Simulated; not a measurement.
A crystal relaxed with r2SCAN has space group Immm (No. 71) and a = 4.005 Å, b = 4.054 Å, c = 12.662 Å.

| atom | site | x | y | z |
| --- | --- | --- | --- | --- |
| Sr | 4i | 0.0000 | 0.0000 | 0.6453 |
| Ta | 2a | 0.0000 | 0.0000 | 0.0000 |
| Xx | 2d | 0.0000 | 0.5000 | 0.0000 |
| O | 4i | 0.0000 | 0.0000 | 0.8395 |
| O | 2b | 0.5000 | 0.0000 | 0.0000 |

r2SCAN gives a direct gap of 1.07 eV at Γ. The lowest empty level at X lies only 15 meV higher, so the place of the conduction bottom isn't settled. The HSE06 gap is direct at Γ: 1.84 eV. The lowest empty level at X lies only 16 meV higher, so the place of the conduction bottom isn't settled. The PBE gap is direct at Γ: 0.71 eV. The lowest empty level at X lies only 16 meV higher, so the place of the conduction bottom isn't settled. Meshes: r2SCAN 10×10×10, HSE06 6×6×6, PBE 10×10×10.

Question: Which element is Xx?
A. As
B. Sb
C. Bi
D. N

Answer: D. Xx is N: Sr2TaNO3 (Immm) from a database structure. Around Sr lie 7 O at 2.46–2.86 Å and 2 N at 2.72 Å; around Ta lie 4 O at 2.00–2.03 Å and 2 N at 2.03 Å; around N lie 2 Ta at 2.03 Å and 4 Sr at 2.72 Å; around O lie 1 Ta at 2.03 Å and 5 Sr at 2.46–2.86 Å; around O lie 2 Ta at 2.00 Å and 4 Sr at 2.74 Å.

Spin-unpolarised throughout; all numbers are computed.

No spin-orbit coupling is included; it can move band edges with weight on the heavy atoms by tenths of an eV.

Time and hardware: 6 timed runs behind this (inputs of 7 atoms) needed 4.4 s to 2.2 min of wall time each (median 17 s), on 4 threads of AMD EPYC 9R45 (Zen 5). For example: PBE band structure, 4.4 s; r2SCAN single point, 7.8 s; PBE relaxation, 10 s; r2SCAN relaxation, 25 s; HSE06 single point, 2.2 min. The times give a sense of scale, and aren't a controlled comparison. The hosts were shared, so the times are rough. The program was a development build.
